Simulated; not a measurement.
**IrO2: response to strain**

IrO2 is deformed so: equal xx and yy strain of +3 %. What stress and forces result, by LAPW, PAW and all-electron datasets made for the crystal?

Program: an electronic-structure code. Level of theory: DFT PBEsol, scalar-relativistic. These are calculated values, not measurements.

## Step 1: The starting structure

The structure is tetragonal, space group P4_2/mnm (No. 136). The conventional cell has a = 4.499 Å, b = 4.499 Å, c = 3.146 Å, α = 90.00°, β = 90.00°, γ = 90.00°. Around Ir (site symmetry mmm) lie 6 O at 1.98 Å. O (site symmetry m2m) has 3 Ir at 1.98 Å as nearest neighbours.

Structure file:

```xyz
6
Lattice="4.4990 0.0000 0.0000 0.0000 4.4990 0.0000 0.0000 0.0000 3.1460" Properties=species:S:1:pos:R:3 pbc="T T T"
Ir    0.0000    0.0000    0.0000
Ir    2.2495    2.2495    1.5730
O     1.3992    1.3992    0.0000
O     0.8503    3.6487    1.5730
O     3.0998    3.0998    0.0000
O     3.6487    0.8503    1.5730
```

Atoms are numbered in the order of the input: Ir1, Ir2, O3, O4, O5, O6.

## Step 2: The deformed structure

Space group P4_2/mnm before, P4_2/mnm after.

## Step 3: All-electron LAPW

input.yaml

```yaml
crystal:
  lattice:
    - [4.63397, 0.0, 0.0]
    - [0.0, 4.63397, 0.0]
    - [0.0, 0.0, 3.146]
  atoms:
    - { symbol: Ir, position: [0.0, 0.0, 0.0] }
    - { symbol: Ir, position: [0.5, 0.5, 0.5] }
    - { symbol: O, position: [0.311, 0.311, 0.0] }
    - { symbol: O, position: [0.189, 0.811, 0.5] }
    - { symbol: O, position: [0.689, 0.689, 0.0] }
    - { symbol: O, position: [0.811, 0.189, 0.5] }
kpoints:
  mp_grid: { grid: [8, 8, 11] }
  band_path:
    path:
      - [0.0, 0.0, 0.0]
      - [0.0, 0.5, 0.0]
      - [0.5, 0.5, 0.0]
      - [0.0, 0.0, 0.0]
      - [0.0, 0.0, 0.5]
      - [0.0, 0.5, 0.5]
      - [0.5, 0.5, 0.5]
      - [0.0, 0.0, 0.5]
      - [0.0, 0.5, 0.0]
    npoints: 5
scf:
  occupations: { method: fermi_dirac, width: 0.05 }
hamiltonian:
  xc: pbesol
  pseudopotentials: { kind: all_electron, lapw: { basis_error: 0.0005 } }
output:
  forces: true
  stress: true
  eigenvalues: true
```

Command:

```bash
> dft run input.yaml --threads 2 --pin off --max-ram 8192MiB --backend cpu --events-out ev --progress --plain --runs-dir out
```

Log (excerpt; [...] marks lines left out):

```text
LAPW: plane waves up to 11.238 Å⁻¹, error target 5.0e-4 eV per atom; small_component_spin mean_spin; O in spheres of 0.870 Å, 8 of its electrons in bands, Dirac shells []; Ir in spheres of 1.132 Å, 49 of its electrons in bands, Dirac shells []
[...]
Pseudopotentials: kind: all_electron
Pseudopotential: Ir, LAPW, valence charge 49, Koelling and Harmon's equation, gaussian nucleus
Pseudopotential: O, LAPW, valence charge 8, Koelling and Harmon's equation, gaussian nucleus
Functional definition: PBEsol
[...]
Crystal: 6 atoms, lattice volume = 67.556 Å³
Basis set: ecut = 481.2084253583552 eV, 1607 PW (Γ), exchange–correlation at level 2
Bands: 78, of which v1, the nominal top of the filled ones, is band 65 counted from 1 (64 counted from 0)
Symmetry: 16 space group operations
Space group: P42/mnm (ITA 136), of the structure as read, at distance tolerance 4.1e-5 Å
k-points: 90 of 704
[...]
SCF iter   1: F=—  HF=-977944.636450 eV  |F-HF|=—  |Δ(HF+E_count)|=         —  Δρ=1.10e-1  dr2=8.33e0  ethr=6.41e-3  ⟨swp⟩=2.0  Hψ=44039  notcnv=0
[...]
the basis was enlarged: its passes take 2.3 MiB over the memory plan, 2 of 2 planned eigensolver slots
[...]
SCF iter   9: F=-977941.413140 eV  HF=-977941.413140 eV  |F-HF|=1.26e-8  |Δ(HF+E_count)|=   1.90e-7  Δρ=4.38e-6  dr2=4.40e-9  ethr=9.54e-11  ⟨swp⟩=3.0  Hψ=22248  notcnv=0
[...]
NSCF: frozen V_eff on 41 k-points
SCF converged after 9 iterations
Free energy (F): -977941.413140 eV
[...]
E sigma→0 (E₀):  -977941.400230 eV
Entropy (-TS):   -0.025820 eV (-4.303 meV/atom)
Fermi energy:    15.810712 eV
[...]
--- Forces (eV/Å), atoms counted from 1 ---
  atom   1  Ir     0.00000000    -0.00000000    -0.00000000
  atom   2  Ir    -0.00000000    -0.00000000    -0.00000000
  atom   3  O     -0.43792369    -0.43792369     0.00000000
  atom   4  O      0.43792369    -0.43792369     0.00000000
  atom   5  O      0.43792369     0.43792369    -0.00000000
  atom   6  O     -0.43792369     0.43792369    -0.00000000
[...]
--- Stress (GPa, compression-positive) ---
      -18.281794       0.000000       0.000000
        0.000000     -18.281794      -0.000000
        0.000000      -0.000000      -7.794709
  P = ⅓ Tr σ = -14.7861 GPa (-147.861 kbar)
--- Band table (eV; the first three rows and the last of 90) ---
[...]
```

Wall time 2.7 min (2 threads of Arm Neoverse V2, shared host); peak memory 1.7 GiB.

This run gives: pressure -14.79 GPa; no gap; largest force 0.619 eV/Å.

## Step 4: PAW with frozen cores

input.yaml

```yaml
crystal:
  lattice:
    - [4.63397, 0.0, 0.0]
    - [0.0, 4.63397, 0.0]
    - [0.0, 0.0, 3.146]
  atoms:
    - { symbol: Ir, position: [0.0, 0.0, 0.0] }
    - { symbol: Ir, position: [0.5, 0.5, 0.5] }
    - { symbol: O, position: [0.311, 0.311, 0.0] }
    - { symbol: O, position: [0.189, 0.811, 0.5] }
    - { symbol: O, position: [0.689, 0.689, 0.0] }
    - { symbol: O, position: [0.811, 0.189, 0.5] }
kpoints:
  mp_grid: { grid: [8, 8, 11] }
scf:
  occupations: { method: fermi_dirac, width: 0.05 }
hamiltonian:
  xc: pbesol
  pseudopotentials: { kind: paw }
output:
  forces: true
  stress: true
  eigenvalues: true
  efg: { contact_densities: true }
```

Command:

```bash
> dft run input.yaml --threads 2 --pin off --max-ram 8192MiB --backend cpu --events-out ev --progress --plain --runs-dir out
```

Log:

```text
Ir: output.efg is read without spin–orbit coupling, which moves field gradients at and beside such atoms by some per cent and up to a factor of two; PAW files take it under magnetization.noncollinear and magnetization.spin_orbit
Engine: dft
Pseudopotentials: kind: paw
Pseudopotential: Ir, paw, valence charge 17, recommended cutoff 420 eV (normal)
Pseudopotential: O, paw, valence charge 6, recommended cutoff 420 eV (normal)
[... 1 set-up line as earlier in the session ...]
  exchange = pbesol_x
  correlation = pbesol_c
Crystal: 6 atoms, lattice volume = 67.556 Å³
Basis set: ecut = 420 eV, 1323 PW (Γ), exchange–correlation on 64×64×48 points (8 copies of the dense FFT grid, shifted against one another)
Bands: 35, of which v1, the nominal top of the filled ones, is band 29 counted from 1 (28 counted from 0)
[... 2 set-up lines as earlier in the session ...]
k-points: 90 of 704
Non-local potential: Ir, projectors of the file, l = 0: 3, l = 1: 2, l = 2: 2, l = 3: 1
Non-local potential: O, projectors of the file, l = 0: 2, l = 1: 2, l = 2: 1
PAW form: soft (Blöchl's): semilocal exchange-correlation on the pseudo side does not see the compensation charge
PAW frozen core: Ir, regenerated for the run's functional, and the local potential with it (the file was generated under x = pbe(κ = 0.804, μ = 0.2195149727645171), c = pbe(β = 0.06672455060314922))
PAW frozen core: O, regenerated for the run's functional, and the local potential with it (the file was generated under x = pbe(κ = 0.804, μ = 0.2195149727645171), c = pbe(β = 0.06672455060314922))
PAW one-centre angular grid: Ir, 590 points (default); XC on 64 Gauss nodes
PAW one-centre angular grid: O, 110 points (default); XC on 64 Gauss nodes
Initial density: superposition of atomic densities (neutral atoms: chi_scale 0, normalization atom), corrected by the library's trained network
Initial wavefunctions: pseudopotential atomic-orbital guess
Functional: x = pbesol(κ = 0.804, μ = 0.12345679012345678), c = pbesol(β = 0.046)
SCF iter   1: F=—  HF=-25836.263089 eV  |F-HF|=—  |Δ(HF+E_count)|=         —  Δρ=1.94e-2  dr2=2.03e-1  ethr=1.77e-3  ⟨swp⟩=5.9  Hψ=11943  notcnv=0  defer=9
preconditioner: auto → LDOS  [metal: Δε(μ)=0.015 eV  Ē_g=10.523 eV  σ=0.050 eV  W_gap=0.07  n_scr=18 (ndim 8)  ℏωp=29.3 eV  f_vac=0.048  D(μ)=3.13/eV (n_scr^D=30)  β→1.0]
SCF iter   2: F=—  HF=-25836.226498 eV  |F-HF|=—  |Δ(HF+E_count)|=   3.66e-2  Δρ=1.13e-2  dr2=3.00e-2  ethr=3.50e-4  ⟨swp⟩=2.0  Hψ=6146  notcnv=0  defer=59
SCF iter   3: F=—  HF=-25836.219339 eV  |F-HF|=—  |Δ(HF+E_count)|=   7.16e-3  Δρ=3.70e-3  dr2=7.73e-3  ethr=5.17e-5  ⟨swp⟩=2.0  Hψ=5448  notcnv=0  defer=59
SCF iter   4: F=—  HF=-25836.218064 eV  |F-HF|=—  |Δ(HF+E_count)|=   1.28e-3  Δρ=1.06e-3  dr2=6.27e-4  ethr=1.33e-5  ⟨swp⟩=2.3  Hψ=4922  notcnv=0  defer=59
SCF iter   5: F=—  HF=-25836.217913 eV  |F-HF|=—  |Δ(HF+E_count)|=   1.50e-4  Δρ=1.70e-4  dr2=1.34e-5  ethr=1.08e-6  ⟨swp⟩=2.4  Hψ=5045  notcnv=0  defer=59
SCF iter   6: F=—  HF=-25836.217741 eV  |F-HF|=—  |Δ(HF+E_count)|=   1.73e-4  Δρ=2.54e-5  dr2=2.22e-7  ethr=2.32e-8  ⟨swp⟩=2.5  Hψ=5175  notcnv=0  defer=59
SCF iter   7: F=-25836.217741 eV  HF=-25836.217741 eV  |F-HF|=3.72e-9  |Δ(HF+E_count)|=   1.26e-7  Δρ=5.50e-6  dr2=1.32e-8  ethr=1.72e-10  ⟨swp⟩=7.3  Hψ=11959  notcnv=0
SCF 1 converged in 7 iterations: F = -25836.217741 eV  dr2 = 1.32e-8
SCF converged after 7 iterations
Free energy (F): -25836.217741 eV
Harris-Foulkes:  -25836.217741 eV  (|F-HF|=3.72e-9)
Internal energy: -25836.191914 eV  (E = F + TS)
E sigma→0 (E₀):  -25836.204827 eV
Entropy (-TS):   -0.025827 eV (-4.304 meV/atom)
Fermi energy:    13.183089 eV
--- Per-component energies (eV) ---
  E_band       = -520.858170
  E_kinetic    = 1930.276245
  E_local      = -4649.109070  (includes V_loc(G=0)·N_el)
  E_nonlocal   = 345.729823
  E_hartree    = 1711.330972
  E_xc         = -815.510914
  E_vxc        = -961.687156  (∫ρ·V_xc dr)
  E_paw        = -18784.805764  (= ΣΔE_a)
  E_vpaw       = -608.735124  (= ΣTr[D̂ρ^β])
  E_aug_tail   = 0.009958  (compensation charges beyond the density's cutoff)
  E_ewald      = -5574.784884
  E_core_change = 0.671721  (= ΣΔE_core)
  E_smearing   = -0.025827  (= −TS)
  E_closure    = 0.000000  (closes the sum)
  Σ components = -25836.217741   (vs F -25836.217741, Δ=0.00e0)
--- Forces (eV/Å), atoms counted from 1 ---
  atom   1  Ir     0.00000000    -0.00000000     0.00000000
  atom   2  Ir    -0.00000000    -0.00000000    -0.00000000
  atom   3  O     -0.43459196    -0.43459196     0.00000000
  atom   4  O      0.43459196    -0.43459196     0.00000000
  atom   5  O      0.43459196     0.43459196    -0.00000000
  atom   6  O     -0.43459196     0.43459196    -0.00000000
  max |Σ_I F_I| component: 1.11e-16 eV/Å
--- Stress (GPa, compression-positive) ---
      -18.344555      -0.000000       0.000000
       -0.000000     -18.344555      -0.000000
        0.000000      -0.000000      -7.925904
  P = ⅓ Tr σ = -14.8717 GPa (-148.717 kbar)
--- PAW observables at the nuclei: V_zz in 10²¹ V/m², potentials from the cell's mean, atoms counted from 1 ---
  atom   1  Ir V_zz =   -18.206678   η = 0.8498   by run symmetry: allowed
            electrostatic potential = -15781.669184 V   contact ρ = 11151989.666509 e/Å³
  atom   2  Ir V_zz =   -18.206678   η = 0.8498   by run symmetry: allowed
            electrostatic potential = -15781.669184 V   contact ρ = 11151989.666509 e/Å³
  atom   3  O  V_zz =    -9.993982   η = 0.2906   by run symmetry: allowed
            electrostatic potential = -627.824658 V   contact ρ = 2143.533582 e/Å³
  atom   4  O  V_zz =    -9.993982   η = 0.2906   by run symmetry: allowed
            electrostatic potential = -627.824658 V   contact ρ = 2143.533582 e/Å³
  atom   5  O  V_zz =    -9.993982   η = 0.2906   by run symmetry: allowed
            electrostatic potential = -627.824658 V   contact ρ = 2143.533582 e/Å³
  atom   6  O  V_zz =    -9.993982   η = 0.2906   by run symmetry: allowed
            electrostatic potential = -627.824658 V   contact ρ = 2143.533582 e/Å³
--- Band table (eV; the first three rows and the last of 90) ---
  k-point 0: bands = ["-80.1185", "-80.1174", "-37.0307", "-37.0307", "-36.9554", "-36.9443", "-36.8217", "-36.8217", "-7.5687", "-6.4541", "-5.4534", "-5.4534", "3.7419", "4.0380", "5.4669", "5.4669", "5.7788", "8.3781", "8.3838", "8.3838", "9.7244", "10.3697", "10.3697", "10.6104", "10.6835", "10.9311", "10.9311", "11.0702", "11.3755", "13.5654", "14.3099", "16.7615", "17.2893", "17.2893", "18.4507"]
  k-point 1: bands = ["-80.1182", "-80.1172", "-37.0301", "-37.0301", "-36.9642", "-36.9537", "-36.8204", "-36.8204", "-7.4876", "-6.4046", "-5.5004", "-5.5004", "3.8588", "4.1272", "5.5215", "5.5215", "5.8646", "8.0217", "8.4607", "8.4607", "9.1808", "9.8517", "9.8517", "10.6736", "11.0410", "11.1711", "11.2201", "11.4490", "11.4490", "13.7789", "14.2218", "16.9477", "17.0571", "17.0571", "18.3839"]
  k-point 2: bands = ["-80.1176", "-80.1167", "-37.0282", "-37.0282", "-36.9879", "-36.9788", "-36.8171", "-36.8171", "-7.2595", "-6.2763", "-5.6239", "-5.6239", "4.1961", "4.3751", "5.6795", "5.6795", "6.1207", "7.2540", "8.2775", "8.6271", "8.6271", "9.2019", "9.2019", "10.7627", "10.8808", "11.2936", "11.4677", "12.1222", "12.1222", "13.9692", "14.2867", "16.5644", "16.5644", "17.0450", "18.5744"]
  k-point 89: bands = ["-80.1151", "-80.1151", "-37.0615", "-37.0615", "-37.0227", "-37.0227", "-36.8064", "-36.8064", "-6.0833", "-6.0833", "-6.0535", "-6.0535", "5.2729", "5.2729", "5.7358", "5.7358", "6.0741", "6.0741", "7.5794", "7.5794", "9.1715", "9.1715", "9.8734", "9.8734", "11.6000", "11.6000", "11.8953", "11.8953", "12.8011", "12.8011", "15.5964", "15.5964", "15.8329", "15.8329", "22.2626"]
```

It took 5.4 s on 2 threads of Arm Neoverse V2, shared host; peak memory 0.45 GiB.

Read from it: pressure -14.87 GPa; no gap; largest force 0.615 eV/Å; Vzz Ir1 -18.21 (η = 0.85), O3 -9.99 (η = 0.29) (10²¹ V/m²).

(Part 1 of 2 ends here.)
